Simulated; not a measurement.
# Calculated quadrupolar parameters for In2Si2O7

The cell is an entry of the Crystallography Open Database (COD), ions relaxed with PBE at fixed cell.

```
CELL_PARAMETERS angstrom
3.31300 -4.30200 0.00000
3.31300 4.30200 0.00000
-1.05404 0.00000 4.58747
ATOMIC_POSITIONS crystal
In 0.69374 0.30626 0.00000
In 0.30626 0.69374 0.00000
Si 0.22179 0.22179 0.41105
Si 0.77821 0.77821 0.58895
O 0.00000 0.00000 0.50000
O 0.39206 0.39206 0.71904
O 0.60794 0.60794 0.28096
O 0.07954 0.39448 0.22139
O 0.60552 0.92046 0.77861
O 0.92046 0.60552 0.77861
O 0.39448 0.07954 0.22139
```

Atoms are numbered from 1 in the order listed; like atoms form one site, named after its first atom.

Method: Kohn–Sham DFT, PBE, plane waves and PAW, scalar-relativistic, 420 eV cutoff, Γ-centred 5×5×5 k-points, Fermi–Dirac smearing 0.02 eV.

Conventions: |V_zz| ≥ |V_yy| ≥ |V_xx|, η = (V_xx − V_yy)/V_zz, C_Q = eQV_zz/h. Directions are in the Cartesian axes of the cell vectors above, for the atom listed; none is given where the gradient is under 0.02 or η is above 0.95.

```tsv
site	first atom	first shell	V_zz (10²¹ V/m²)	η	direction of V_zz (x, y, z)
In	1	6 O at 2.11–2.24 Å	8.91	0.31	-0.54 0.00 0.84
Si	3	4 O at 1.62–1.64 Å	1.97	0.44	0.99 0.00 -0.11
O5	5	2 Si at 1.62 Å, angle 180°	9.56	0.12	0.95 0.00 -0.32
O6	6	1 Si at 1.63 Å, 2 In at 2.15 Å	-7.76	0.45	0.92 0.00 -0.39
O8	8	1 Si at 1.64 Å, 2 In at 2.11–2.24 Å	-7.40	0.58	0.03 0.60 0.80
```

At O6 and O8 V_zz stands upright on the plane through its three neighbours (within 9°) in each case. At O5 V_zz points along the line of its two bonds (within 5°).

At this cell the PBE pressure is 7 GPa, so with PBE the cell would grow if it were relaxed. Without spin–orbit coupling (the program notes it for In) the gradients can shift by some per cent, and by up to a factor of two, as the program warns.

The relaxation (4 steps) took 55 s of wall time (55 s of CPU time) and 0.52 GiB at its peak, on 1 thread of Arm Neoverse V1 (aarch64; 8 cores open to the job, memory cap 2.5 GiB, no GPU), a shared host with a load of 0.8 a core.
